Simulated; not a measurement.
A first try at a formation energy from the elements of BaO and its elements, using the program's Python interface.

`bao_formation.py`
```python
"""Is BaO bound against its elements, after relaxing cells and atoms."""

from collections import Counter
import warnings

import dft as az
from ase import Atoms
import numpy as np

GASES = {"O2"}


def run_phase(name, crystal):
    calc = (
        crystal.calculation()
        .functional("r2scan")
        .basis(600)
        .scf(tolerance=1e-09)
        .kpoints(spacing=0.16)
        .occupations("fermi_dirac", width=0.05)
        .stress()
    )
    if name in GASES:
        return calc.kpoints(1, 1, 1).relax(force_tolerance=0.01, max_steps=30).run(threads=1, backend="cpu")
    calc = calc.relax(force_tolerance=0.01, max_steps=30, cell=True)
    return calc.run(threads=1, backend="cpu")


def counts(outcome):
    return Counter(site.symbol for site in outcome.lattice.sites)

def formation_energy(outcome, mu):
    n = counts(outcome)
    return (outcome.report["energy_sigma0_ev"] - sum(k * mu[element] for element, k in n.items())) / sum(n.values())


def volume_per_atom(outcome):
    return abs(np.linalg.det(outcome.lattice.cell_ang)) / len(outcome.lattice.sites)


def main() -> None:
    warnings.simplefilter("ignore", az.DeckWarning)

    phases = {}
    bao = (
        az.Lattice.from_parameters(3.889087, 3.889087, 3.889087, alpha=60.0, beta=60.0, gamma=60.0)
        .atom("Ba", [0.0, 0.0, 0.0])
        .atom("O", [0.5, 0.5, 0.5])
    )
    phases["BaO"] = bao
    atoms = Atoms(
        ["Ba"],
        scaled_positions=[
            [0.0, 0.0, 0.0],
        ],
        cell=[
            [-2.5065, 2.5065, 2.5065],
            [2.5065, -2.5065, 2.5065],
            [2.5065, 2.5065, -2.5065],
        ],
        pbc=True,
    )
    ba = az.Crystal.from_ase(atoms)
    phases["Ba"] = ba
    o2 = (
        az.Lattice.of([9.0, 0.0, 0.0], [0.0, 9.5, 0.0], [0.0, 0.0, 10.0])
        .atom("O", [0.5, 0.5, 0.4385])
        .atom("O", [0.5, 0.5, 0.5615])
    )
    phases["O2"] = o2

    done = {name: run_phase(name, crystal) for name, crystal in phases.items()}

    # chemical potentials of the elements at zero temperature
    references = {"Ba": "Ba", "O": "O2"}
    mu = {element: done[name].report["energy_sigma0_ev"] / len(done[name].lattice.sites) for element, name in references.items()}

    target = done["BaO"]
    heat = formation_energy(target, mu)
    for element, value in mu.items():
        print(f"mu({element}) = {value:.4f} eV from {references[element]}, {volume_per_atom(done[references[element]]):.2f} A^3/atom")
    print(f"formation energy of BaO: {heat:.4f} eV/atom = {96.4853 * heat:.1f} kJ/mol of atoms")
    # no correction for the overbinding of the gas molecule is applied


if __name__ == "__main__":
    main()
```

Output of `python bao_formation.py`:
```text
mu(Ba) = -5964.4597 eV from Ba, 65.10 A^3/atom
mu(O) = -565.1738 eV from O2, 427.50 A^3/atom
formation energy of BaO: -3.1654 eV/atom = -305.4 kJ/mol of atoms
```

No error stopped it. What is wrong with the input all the same?

The fault: the O2 molecule is run without spin, though its ground state is a triplet. The change:

```diff
--- before
+++ after
@@ -8,2 +8,4 @@
 import numpy as np
+
+POLARISED = {"O2"}
 
@@ -22,2 +24,4 @@
     )
+    if name in POLARISED:
+        calc = calc.spin("collinear")
     if name in GASES:
@@ -68,2 +72,3 @@
         .atom("O", [0.5, 0.5, 0.5615])
+        .moments(O=1.0)
     )
```

With that change:

`python bao_formation.py` gives:
```text
mu(Ba) = -5964.4597 eV from Ba, 65.10 A^3/atom
mu(O) = -565.9861 eV from O2, 427.50 A^3/atom
formation energy of BaO: -2.7593 eV/atom = -266.2 kJ/mol of atoms
```

Total energies depend on the potentials; only differences at equal settings carry meaning. The magnetic order follows from the starting moments and needn't be the lowest. For the metals among these phases the mesh is modest: differences between phases can be off by up to 40 meV an atom. The program warned that this SCF threshold is loose for forces or stresses. r2SCAN tends to overestimate the moments of itinerant magnets. The cells come from databases of deposited and of computed structures, and not all need be stable phases. The compound is the structure given, not necessarily its lowest; energies are at zero temperature, with no correction for gases. Magnetic phases start from parallel moments and may not end in their lowest magnetic state. A semilocal functional's error on such energies is often 0.05 to 0.1 eV an atom, and 0.1 to 0.3 eV against gases such as O2 or F2. The script silences the warnings on its input, which a real study should read. Wall time of the script: 18 min on 1 thread of Arm Neoverse V1, with other jobs on the host, peak memory 2.3 GiB.
